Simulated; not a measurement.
The system is LaSi3Rh.

```xyz
5
Lattice="-2.1349 2.1349 4.9346 2.1349 -2.1349 4.9346 2.1349 2.1349 -4.9346" Properties=species:S:1:pos:R:3 pbc="T T T"
La    0.0000    0.0000    9.8643
Rh    0.0000    0.0000    6.4597
Si    0.0000    2.1349    2.5859
Si    2.1349    0.0000    2.5859
Si    0.0000    0.0000    4.0655
```

The cell is a database's computed one.

```yaml
Program: an electronic-structure code
Task: single point
Functional: PBE
Potentials_or_basis: built-in PAW
Cutoff: "420 eV (not typed: the program's choice for these potentials)"
k_mesh: 9 × 9 × 9
Occupations: fermi-dirac, width 0.05 eV
Spin: no spin polarisation
```

On this cell: pressure 1.2 GPa; largest force 0.064 eV/Å; band gap on the k mesh none (metal or under the smearing width).

The same run follows on a disturbed copy (atoms moved at random, drawn with an rms of 0.05 Å):

```
La Rh Si
1.0
    -2.13487    2.13487    4.93463
     2.13487   -2.13487    4.93463
     2.13487    2.13487   -4.93463
La Rh Si
1 1 3
Cartesian
  -0.0043 0.0012 9.8482
  -0.0385 0.0034 6.4719
  0.0237 2.1134 2.5392
  2.1233 0.0365 2.6056
  0.0074 0.0070 4.0459
```

Problem. What changes?

Solution. The energy (extrapolated to zero smearing) moves by +9.5 meV/atom; pressure 1.6 GPa; largest force 0.955 eV/Å; band gap on the k mesh none (metal or under the smearing width).

Forces in eV/Å, atoms in the order of the input:
```
La   0.010  0.059  0.079
Rh   0.752  0.289 -0.513
Si  -0.687  0.095  0.428
Si   0.069 -0.387 -0.142
Si  -0.145 -0.056  0.148
```

Stress tensor (GPa, compression positive):
```
 2.41  0.01 -1.01
 0.01  1.26 -0.28
-1.01 -0.28  1.08
```

Time and hardware: of two timed runs behind this (PBE single point; inputs of 5 atoms), the shorter took 13 s of wall time and the longer 45 s, on 2 threads of Arm Neoverse V2. Launch command: `dft run input.yaml --threads 2 --pin off --max-ram 5120MiB --backend cpu --events-out ev --progress --plain --runs-dir out`. The hosts were shared, so the times are rough. The program was a development build.
